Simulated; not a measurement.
A film clamped to a substrate in SiO$_{2}$

Computed with DFT PBE, scalar-relativistic, plane waves, PAW. Cutoff 420 eV, Γ-centred 6×6×4 k-points, Gaussian smearing of 0.05 eV. No spin polarisation. Energies are free energies at this smearing, counted from the undisturbed cell; pressure is positive in compression.

Reference structure (relaxed at this level):

```xyz
9
Lattice="4.3460 -2.5090 0.0001 4.3460 2.5090 0.0001 0.0001 0.0000 5.5073" Properties=species:S:1:pos:R:3 pbc="T T T"
Si    2.0698   -1.1943    0.9179
Si    4.3461   -0.1188    2.7538
Si    6.6223   -1.1943    4.5896
O     3.6587    0.8267    3.8873
O     5.4597   -1.0721    3.4561
O     3.2324   -1.0721    2.0514
O     1.8011    0.2470    0.2160
O     5.0334    0.8267    1.6203
O     6.8910    0.2470    5.2916
```

The cell (9 atoms, V0 = 120.11 Å³) is strained by p along both x and y and by q along z, fractional coordinates fixed. τp = (1/V0) ∂E/∂p = (σxx + σyy)(1 + p)(1 + q) and τq = (1/V0) ∂E/∂q = σzz(1 + p)², with tension positive.

```
     p q  ΔE (meV/atom)  τp (GPa)  τq (GPa)
 0.000   0.000           0.00     -0.09     -0.04
-0.025   0.000          21.70    -21.31     -7.71
 0.025   0.000          19.15     18.03      6.46
 0.000  -0.025           6.96     -7.52     -6.73
 0.000   0.025           6.45      6.62      6.16
```

Q: Get the second derivatives of the energy density.

A: Central differences give A = ∂τp/∂p = 787 GPa (C11 + C22 + 2 C12), C = ∂τq/∂q = 258 GPa (C33) and the cross term B = ∂τq/∂p = 283 GPa (C13 + C23); ∂τp/∂q = 283 GPa must equal B, and any difference shows higher-order terms. The ions are clamped.

Q: A film of this crystal grows with z along the normal on a substrate that imposes p. How does its thickness respond, and what does the misfit cost?

A: Count p and q from the stress-free cell. A free surface needs τq = 0, so q = −(B/C) p = -1.10 p. The energy density left is (A − B²/C) p²/2 = M p², with the biaxial modulus M = 238 GPa; a misfit of 1 % costs 1.98 meV/atom, against 3.28 meV/atom if the thickness were held.

Forces appear on the atoms along this scan, and letting them relax would lower the energy and soften the response.

The stiffness found here is essentially that of the Si–O bonds and the tetrahedra themselves. Quartz is a network of corner-sharing SiO₄ units joined by flexible Si–O–Si hinges, and it normally takes up strain by rotating these units almost rigidly. A homogeneous displacement of all atoms blocks that route, so bond lengths and O–Si–O angles must distort instead. This explains why 258 GPa along z and a biaxial modulus of 238 GPa lie far above the known elastic response of quartz.

The thickness response of -1.10 p is likewise much too strong, since real quartz has an unusually weak transverse coupling. Internal relaxation would therefore change the ratio B/C, and not merely scale down the energies. Compression costs more than equal extension for both strains, as expected from the steepening repulsion between atoms at short range.

The thinning does lower the misfit energy substantially within this constrained model, but neither that energy nor the predicted thickness change should be carried over to a real quartz film.

Cost: 25 of the runs behind this (PBE single point; inputs of 9 atoms) needed 7.1 to 13 s of wall time each (median 8.8 s), on 2 threads of Arm Neoverse V1 or Arm Neoverse V2. Launch command: `dft run input.yaml --threads 2 --pin off --max-ram 5120MiB --backend cpu --events-out ev --progress --plain --runs-dir out`. The hosts were shared, so the times are rough. The program was a development build.
